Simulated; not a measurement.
The system is NbTe2.

```
Te Nb
1.0
     3.72046    0.00000    0.00000
    -1.86023    3.22202    0.00000
     0.00000    0.00000    7.14827
Te Nb
2 1
Direct
  0.33333 0.66667 0.25437
  0.66667 0.33333 0.74563
  0.00000 0.00000 0.00000
```

Measurements of this composition are mostly on another form, of space group No. 12.

Base run:

```yaml
Program: an electronic-structure code
Functional: PBEsol
Potentials_or_basis: built-in PAW
Cutoff: "420 eV (not typed: the program's choice for these potentials)"
k_mesh: 8 × 8 × 4
Occupations: fermi-dirac, width 0.05 eV
Spin: no spin polarisation
```

Its results: band gap on the k mesh none (metal or under the smearing width); pressure -3.5 GPa; largest force 0.131 eV/Å.

Problem. The run is repeated on the same cell with these changes: hubbard terms from none to Nb d U = 8 eV; hubbard projectors from none to ortho-atomic (the default). What comes out?

Solution. Band gap on the k mesh none (metal or under the smearing width); pressure 2.0 GPa; largest force 0.272 eV/Å.

Caveats: spin-orbit coupling is left out, which moves the levels of the heavy elements; this functional lacks dispersion, which binds the layers, so the pressure and a relaxed spacing across them are unreliable; the PAW data sets come from PBE, with cores solved anew for the run's functional, which leaves a small shift of forces and pressure; U without spin polarisation on a metal has little footing (some runs); the U is typed as a test and isn't derived for this compound (some runs).

Wall time of the runs with 3 atoms in the input: PBEsol band structure, 14 s; PBEsol+U band structure, 16 s. They ran on 2 threads of Intel Xeon at 2.5 GHz (Skylake/Cascade Lake). Launch command: `dft run input.yaml --threads 2 --pin off --max-ram 5632MiB --backend cpu --events-out ev --progress --plain --runs-dir out`. The times give a sense of scale, and aren't a controlled comparison. The hosts were shared, so the times are rough. The program was a development build.
